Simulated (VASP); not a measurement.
# LiO: relaxation of cell and atoms with PBEsol

Crystal: LiO.

```
Li O
1.0
     3.10263    0.00000    0.00000
    -1.55132    2.68696    0.00000
     0.00000    0.00000    7.56993
Li O
4 4
Cartesian
  0.0000 0.0000 0.0000
  0.0000 0.0000 3.7850
  0.0000 1.7913 1.8925
  1.5513 0.8957 5.6774
  0.0000 1.7913 4.9096
  1.5513 0.8957 1.1247
  1.5513 0.8957 2.6603
  0.0000 1.7913 6.4453
```

The cell comes from a database or a generator and needn't be the stable form of this composition.

```yaml
Program: VASP 6.6.1
Task: relaxation of cell and atoms
Functional: PBEsol
Potentials_or_basis: VASP PAW PBE potentials, release 64 (Li_sv, O)
Cutoff: 600 eV
k_mesh: 12 × 12 × 4
Occupations: gaussian, width 0.02 eV
Spin: no spin polarisation
Further_INCAR_settings: ALGO = Fast; EDIFF = 1e-07; IBRION = 2; EDIFFG = -0.005; NSW = 90; ISIF = 3
```

- Relaxed volume: 7.97 Å³/atom
- Relaxed cell: a = 3.123 Å, b = 3.123 Å, c = 7.552 Å, α = 90.00°, β = 90.00°, γ = 120.00°
- Space group after relaxing (to 0.05 Å): P6_3/mmc (No. 194)
- Energy gained by relaxing: 0.5 meV/atom
- Ionic steps: 9
- Pressure after relaxing: 0.0 GPa
- Band gap on the k mesh: 2.12 eV, indirect (least direct gap 2.13 eV)

The path:
```csv
step,energy change (eV),largest force (eV/Å),pressure (GPa),volume (Å³)
1,0.0000,0.0995,0.67,63.11
2,-0.0023,0.1610,0.82,63.41
3,-0.0026,0.0940,0.76,63.33
4,-0.0042,0.0051,-0.04,63.80
5,-0.0042,0.0031,-0.05,63.81
6,-0.0043,0.0061,-0.03,63.80
7,-0.0043,0.0103,0.00,63.78
8,-0.0043,0.0056,-0.03,63.77
9,-0.0043,0.0006,-0.02,63.77
```

Final structure:
```
CELL_PARAMETERS angstrom
3.12264 0.00000 0.00000
-1.56132 2.70429 0.00000
0.00000 0.00000 7.55178
ATOMIC_POSITIONS crystal
Li 0.00000 0.00000 0.00000
Li 0.00000 0.00000 0.50000
Li 0.33333 0.66667 0.25000
Li 0.66667 0.33333 0.75000
O 0.33333 0.66667 0.64867
O 0.66667 0.33333 0.14867
O 0.66667 0.33333 0.35133
O 0.33333 0.66667 0.85133
```

Levels at points of the mesh, in eV from the valence-band top:
```
           k point  band 16  band 17  band 18  band 19  band 20  band 21
(0.00, 0.00, 0.00)    -0.29    -0.01    -0.01     2.12     4.39     6.01
(0.50, 0.00, 0.00)    -2.20    -1.03    -0.14     3.00     3.98     7.69
(0.00, 0.00, 0.50)    -0.15    -0.15    -0.15     3.29     3.29     6.53
(0.50, 0.00, 0.50)    -1.98    -0.56    -0.56     3.28     3.28     8.29
```

It took 7.9 min on 1 thread of AMD EPYC 9R45 96-Core Processor (Zen 5), on a shared host, peak memory 0.22 GiB.

Caveat: the cutoff is under 1.25 times the usual one of these potentials, so pressure, stress and relaxed cells hold a basis-set (Pulay) error; the PAW data sets were made with another functional, which shifts forces and pressure a little. PBEsol gaps usually lie below the measured ones, often by a third to a half.
